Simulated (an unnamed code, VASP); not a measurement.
**Two plane-wave programs on CsI**

Contents of INCAR:

```
ALGO     = Normal         # electronic algorithm
EDIFF    = 1E-6           # SCF threshold, eV
ENCUT    = 520            # plane-wave cutoff, eV
ISIF     = 2              # what is computed and relaxed
ISMEAR   = 0              # smearing method
LASPH    = True           # aspherical terms in the spheres
LCHARG   = False          # write CHGCAR
LREAL    = False          # projectors in reciprocal space
LWAVE    = False          # write WAVECAR
NBANDS   = 15             # bands
NELM     = 100            # most SCF steps
PREC     = Accurate       # precision mode
SIGMA    = 0.05           # smearing width, eV
```

The input KPOINTS:

```
k-points
0
Gamma
  6 6 6
```

POSCAR

```
CsI
1.0
    4.9320360000      0.0000000000      0.0000000000
    0.0000000000      4.9320360000      0.0000000000
    0.0000000000      0.0000000000      4.9320360000
Cs I
1 1
Direct
    0.0000000000      0.0000000000      0.0000000000
    0.5000000000      0.5000000000      0.5000000000
```

Input for the unnamed code:

```yaml
crystal:
  lattice:
    - [4.932036, 0.0, 0.0]
    - [0.0, 4.932036, 0.0]
    - [0.0, 0.0, 4.932036]
  atoms:
    - { symbol: Cs, position: [0.0, 0.0, 0.0] }
    - { symbol: I, position: [0.5, 0.5, 0.5] }
basis:
  ecutwfc: 420
kpoints:
  mp_grid: { grid: [6, 6, 6] }
hamiltonian:
  xc: lda
scf:
  occupations: { method: gaussian, width: 0.05 }
output:
  forces: true
  stress: true
  eigenvalues: true
```

Change from the starting cell: strain +0.080 along x and y, +0.080 along z, atoms carried along.

Alike in both runs: task single point; functional LDA; k mesh 6 × 6 × 6; occupations gaussian, width 0.05 eV; no spin polarisation.

|  | VASP | unnamed code |
| --- | --- | --- |
| version | VASP 6.6.1 | unnamed code |
| potentials or method | VASP PAW LDA potentials, release 64 (Cs_sv, I) | scalar-relativistic, plane waves, PAW |
| plane-wave cutoff (eV) | 520 | 420 |
| valence electrons in the cell | 16 | 26 |

|  | VASP | unnamed code | unnamed code less VASP |
| --- | --- | --- | --- |
| gap on the k mesh at the Fermi level (eV) | 2.93 | 2.92 | -0.008 |
| least direct gap on the mesh (eV) | 3.03 | 3.03 | -0.009 |
| pressure (GPa) | -2.4 | -2.4 | 0.00 |

The two sets of potentials don't hold the same shells in valence.

Caveats: spin-orbit coupling is left out, which moves the levels of the heavy elements. A k mesh can miss the band edges.

Cost of the runs:

- unnamed code: 6.1 s of wall time on 1 thread (processor not recorded), started by `dft run input.yaml --threads 1 --pin off --max-ram 1228MiB --backend cpu --events-out ev --progress --plain --runs-dir out`.

Each run was timed once on a host shared with other jobs, which can slow it. A time includes anything else that the run computed. The unnamed code was a development build.
